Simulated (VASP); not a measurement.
Crystal: NaTiO2.

```
Ti Na O
1.0
     1.50659    0.86983    5.39905
    -1.50659    0.86983    5.39905
     0.00000   -1.73966    5.39905
Ti Na O
1 1 2
Direct
  0.50000 0.50000 0.50000
  0.00000 0.00000 0.00000
  0.23620 0.23620 0.23620
  0.76380 0.76380 0.76380
```

The cell comes from a database or a generator and needn't be the stable form of this composition.

Base run:

```yaml
Program: VASP 6.6.1
Functional: PBE
Potentials_or_basis: VASP PAW PBE potentials, release 64 (Ti_sv_GW, Na_sv_GW, O_GW)
Cutoff: 900 eV
k_mesh: 7 × 7 × 7
Occupations: fermi-dirac, width 0.05 eV
Spin: no spin polarisation
```

Its results: pressure 2.0 GPa; largest force 0.156 eV/Å.

**Question.** The run is repeated on the same cell with these changes: potentials or basis from VASP PAW PBE potentials, release 64 (Ti_sv_GW, Na_sv_GW, O_GW) to VASP PAW PBE potentials, release 54 (Ti_sv, Na_pv, O); valence electrons from 33 to 31. What comes out?

**Answer.** Pressure 2.5 GPa; largest force 0.217 eV/Å.

Caveats: an odd number of electrons without spin polarisation forces a metal; a magnetic or distorted state may lie lower.

Of two timed runs behind this (PBE band structure; inputs of 4 atoms), the shorter needed 9.4 min of wall time and the longer 19 min, on one MPI rank of Intel Xeon Platinum 8375C (Ice Lake). Launch command: `mpirun -np 1 vasp_std > vasp.out`. The hosts were shared, so the times are rough.
